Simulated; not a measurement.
The system is TaSe2.

```xyz
3
Lattice="3.5098 0.0000 0.0000 -1.7549 3.0396 0.0000 0.0000 0.0000 6.5996" Properties=species:S:1:pos:R:3 pbc="T T T"
Ta    0.0000    0.0000    0.0000
Se    0.0000    2.0264    1.6275
Se    1.7549    1.0132    4.9721
```

The cell is a database's computed one.

Base run:

- Program: an electronic-structure code
- Functional: PBEsol
- Potentials or basis: all-electron LAPW, scalar-relativistic
- Cutoff: 271 eV (chosen from the basis error)
- Basis error allowed: 0.002 eV/atom
- k mesh: 9 × 9 × 4
- Occupations: fermi-dirac, width 0.05 eV
- Spin: no spin polarisation
- Hubbard terms: Ta d U = 8 eV

Its results: band gap on the k mesh none (metal or under the smearing width); pressure 2.2 GPa; largest force 0.116 eV/Å.

Task: The run is repeated on the same cell with these changes: hubbard terms from Ta d U = 8 eV to none. What comes out?

Result: Band gap on the k mesh none (metal or under the smearing width); pressure -2.6 GPa; largest force 0.026 eV/Å.

Caveats: this functional lacks dispersion, which binds the layers, so the pressure and a relaxed spacing across them are unreliable; U is the effective U less J, on atomic orbitals that reach past the spheres (some runs); U without spin polarisation on a metal has little footing (some runs).

Of two timed runs behind this (inputs of 3 atoms), the shorter needed 47 s of wall time and the longer 82 s, on 2 threads of Intel Xeon at 2.5 GHz (Skylake/Cascade Lake). Launch command: `dft run input.yaml --threads 2 --pin off --max-ram 8192MiB --backend cpu --events-out ev --progress --plain --runs-dir out`. The hosts were shared with other jobs. The program was a development build.
